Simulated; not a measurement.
Ti2Te2P (R-3m)

All numbers below come from an electronic-structure code, DFT PBEsol, scalar-relativistic, plane waves, PAW.

Plane waves to 420 eV, a k mesh through Γ of 12×12×12 on the computed 5-atom cell and Gaussian smearing (0.10 eV); no spin polarisation.

The structure is relaxed at this level of theory with its symmetry kept. Whether it is the stable form of this composition wasn't checked.

```
Ti Te P
1.0
     1.79871    1.03849    9.38646
    -1.79871    1.03849    9.38646
     0.00000   -2.07697    9.38646
Ti Te P
2 2 1
Direct
  0.62026 0.62026 0.62026
  0.37974 0.37974 0.37974
  0.22267 0.22267 0.22267
  0.77733 0.77733 0.77733
  0.00000 0.00000 0.00000
```

(1) Formation energy from the elements' standard states (uncorrected)?

(2) Density of states at the Fermi level?

(3) Löwdin character within 0.5 eV of the Fermi level?

(4) Bader charges (e)?

Spin-orbit coupling is left out, which matters for the bands of heavy elements.

## Answers

(1) -0.968 eV/atom.

(2) 2.37 states/eV per cell.

(3) Ti 3d 64 %, Te 5p 26 %.

(4) Ti (2 in the cell) 1.33, Te (2 in the cell) -0.56, P (1 in the cell) -1.52.

Cost: 6 runs of about 19 core-minutes in all, on Oxide Virtual Turin-like Processor (Zen 5) (shared hosts).